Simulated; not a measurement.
PdRh:

```xyz
2
Lattice="1.3792 0.7963 4.4952 -1.3792 0.7963 4.4952 0.0000 -1.5926 4.4952" Properties=species:S:1:pos:R:3 pbc="T T T"
Pd    0.0000    0.0000    0.0000
Rh    0.0000    0.0000    6.7429
```

The cell comes from a database or a generator and needn't be the stable form of this composition.

Base run:

* Program: an electronic-structure code
* Functional: PBEsol
* Potentials or basis: all-electron PAW datasets made for the crystal
* Cutoff: 260 eV
* Density cutoff: 1040 eV
* k mesh: 11 × 11 × 11
* Occupations: fermi-dirac, width 0.05 eV
* Spin: no spin polarisation

Its results: pressure -11.7 GPa.

Q: After a change of settings the same cell gave: pressure -2.5 GPa. Which change was it?
A. potentials or basis from all-electron PAW datasets made for the crystal to all-electron LAPW, inner shells corrected to Dirac's equation; cutoff from 260 eV to 265 eV; density cutoff from 1040 eV to 1061 eV
B. potentials or basis from all-electron PAW datasets made for the crystal to all-electron LAPW, non-relativistic; cutoff from 260 eV to 265 eV; density cutoff from 1040 eV to 1062 eV
C. potentials or basis from all-electron PAW datasets made for the crystal to all-electron LAPW, scalar-relativistic; cutoff from 260 eV to 265 eV; density cutoff from 1040 eV to 1061 eV
D. potentials or basis from all-electron PAW datasets made for the crystal to all-electron LAPW, scalar-relativistic; cutoff from 260 eV to 265 eV; density cutoff from 1040 eV to 1061 eV; k mesh from 11 × 11 × 11 to 8 × 8 × 8

A: B.

Caveats: relativity is left out, which matters for the heavier elements (some runs).

Not every run made on this cell is shown here.

Run times: 6 timed runs behind this (inputs of 2 atoms) took 48 s to 2.6 min of wall time each (median 93 s), on one thread of various AMD EPYC, Arm Neoverse and Intel Xeon processors. Among them: PBEsol single point, 48 s; PBEsol band structure (4 runs), 77 s to 2.6 min each. The times give a sense of scale, and aren't a controlled comparison. The hosts were shared, and the program was a development build.
